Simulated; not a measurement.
## YbC2 under changes of volume

One of the cells (15.598 Å³/atom); the others are scaled copies at fixed shape and fractional positions:

```
Yb C
1.0
    -1.90792    1.90792    3.21379
     1.90792   -1.90792    3.21379
     1.90792    1.90792   -3.21379
Yb C
1 2
Direct
  0.00000 0.00000 0.00000
  0.40192 0.40192 0.00000
  0.59808 0.59808 0.00000
```

The cell comes from a database or a generator and needn't be the stable form of this composition.

| Quantity | Value |
| --- | --- |
| Program | unnamed code |
| Functional | PBE |
| Potentials or basis | built-in PAW |
| Cutoff | 420 eV (not typed: the program's choice for these potentials) |
| k mesh | 10 × 10 × 10 |
| Occupations | fermi-dirac, width 0.05 eV |
| Spin | collinear spin, ferromagnetic start |
| Starting moments | [1.0, 0.0, 0.0] μB |

```csv
volume (Å³/atom),energy over the lowest point (meV/atom),pressure (GPa),largest force (eV/Å)
14.662,2.95,2.7,3.521
14.974,0.00,0.4,2.808
15.286,1.37,-1.7,2.138
15.598,6.66,-3.6,1.506
15.910,?,?,?
16.222,27.46,-6.9,0.352
16.534,42.33,-8.3,0.176
```

Task: What does the run at 15.910 Å³/atom give?

Result: Energy over the lowest point 15.47 meV/atom; pressure -5.4 GPa; largest force 0.912 eV/Å.

Worked out: A Birch-Murnaghan fit of order 3 (a polynomial in V^(-2/3)) to the other rows has its minimum at 15.03 Å³/atom with B0 = V·E''(V) = 105 GPa and B' = 4.0 at fixed shape and positions, which overstates the stiffness. It gives 15.47 meV/atom at 15.910 Å³/atom, against the run's 15.47, and -dE/dV = -5.4 GPa, against -5.4.

Energies are extrapolated to zero smearing.

Caveats: without U or exact exchange the f levels are misplaced, which can close gaps and shift moments and volumes; the starting moments weren't kept; forces of over 1 eV/Å show positions far from the minimum, so gaps and moduli don't describe the material at rest (some runs).

Run times: 7 timed runs behind this (PBE single point; inputs of 3 atoms) took 7.7 to 12 s of wall time each (median 9.3 s), on 2 threads of Arm Neoverse V2. Launch command: `dft run input.yaml --threads 2 --pin off --max-ram 5120MiB --backend cpu --events-out ev --progress --plain --runs-dir out`. The hosts were shared, so the times are rough. The program was a development build.
